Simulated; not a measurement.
A calculation with the unnamed code. Plane-wave DFT: an element X is put into a periodic supercell of the crystal below and the atoms relax. X is one of the candidates, and is told by the neutral defect's formation energy over the elements (uncorrected), its moments where the run had spin, and its relaxed neighbours, eight at most.

```
cell
1.0
    -2.0963    2.0963    7.7735
     2.0963   -2.0963    7.7735
     2.0963    2.0963   -7.7735
Gd Ge Sc
2 2 2
Direct
  0.6778 0.6778 0.0000
  0.3222 0.3222 0.0000
  0.1259 0.1259 0.0000
  0.8741 0.8741 0.0000
  0.5000 0.0000 0.5000
  0.0000 0.5000 0.5000
```

- host atoms in supercell: 24
- functional: PBEsol
- wave cutoff: 420 eV
- k mesh: 3, 3, 3
- k shift: 0, 0, 0 mesh steps
- gaussian smearing: 0.05 eV
- start displacement: 0.05 angstrom
- electrons started on: no chosen atoms
- candidate elements: Ca, Sr, Y, Ba, Eu, Yb
- found formation energy: 0.323 eV
- found moment change of cell: -8.17 muB
- found absolute moment of cell: 55.58 muB
- found largest move from host sites: 0.02 angstrom
- found added atom moment: 0.02 muB

| supercell vector | supercell times a (host cell vectors) | supercell times b (host cell vectors) | supercell times c (host cell vectors) |
| --- | --- | --- | --- |
| A | 0 | 1 | 0 |
| B | 2 | 0 | 2 |
| C | 0 | -2 | -2 |

```csv
change element,change kind,change place a (host cell vectors),change place b (host cell vectors),change place c (host cell vectors)
X,on Gd,0.6778,-1.3222,-1
```

```csv
found neighbour element,found neighbour distance (angstrom)
Ge,3.058
Ge,3.075
Ge,3.075
Ge,3.075
Ge,3.077
Sc,3.439
Sc,3.44
Sc,3.443
```

**Question.** Which element is X?

**Answer.** Yb.

Caveats: Gd without a U keeps its half-filled shell, but its 4f levels lie too near the Fermi level; open f or d shells may hold a state above the lowest; one random start near the defect, so other minima are possible; the supercell is small.

Wall times: PBEsol single point (24 atoms), 62 s; PBEsol cell relaxation (6 atoms), 2.2 min; PBEsol relaxation (24 atoms), 11 min. They ran on 8 threads of Arm Neoverse V2. Launch command: `dft run input.yaml --threads 8 --pin off --max-ram 14336MiB --backend cpu --events-out ev --progress --plain --runs-dir out`. Each time covers all that its run computed. The machines were shared with other jobs. The program was a development build.
